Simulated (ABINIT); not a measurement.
Crystal: TlS.

```
CELL_PARAMETERS angstrom
3.59564 0.00000 0.00000
0.00000 3.59564 0.00000
0.00000 0.00000 3.59564
ATOMIC_POSITIONS crystal
Tl 0.50000 0.50000 0.50000
S 0.00000 0.00000 0.00000
```

The cell comes from a database or a generator and needn't be the stable form of this composition.

| Item | Value |
| --- | --- |
| Program | ABINIT 10.8.3 (patched build) |
| Task | single point |
| Functional | PBE |
| Potentials or basis | JTH PAW PBE v2.0 |
| Cutoff | 599 eV |
| k mesh | 7 × 7 × 7 |
| Occupations | fermi-dirac, width 0.05 eV |
| Spin | no spin polarisation |

On this cell: pressure 0.2 GPa; band gap on the k mesh none (metal or under the smearing width).

The same run follows on a disturbed copy (atoms moved at random, drawn with an rms of 0.05 Å):

```
Tl S
1.0
     3.59564    0.00000    0.00000
     0.00000    3.59564    0.00000
     0.00000    0.00000    3.59564
Tl S
1 1
Direct
  0.48472 0.49912 0.51383
  0.00138 0.99913 0.00090
```

**Question.** What changes?

**Answer.** The energy (extrapolated to zero smearing) moves by -0.1 meV/atom; pressure 0.3 GPa; band gap on the k mesh none (metal or under the smearing width).

Timing: of two timed runs behind this (PBE single point; inputs of 2 atoms), the shorter took 16 s of wall time and the longer 1.7 min, on one thread of Arm Neoverse V2. Launch command: `abinit run.abi > log 2>&1`. The hosts were shared with other jobs, which can slow a run.
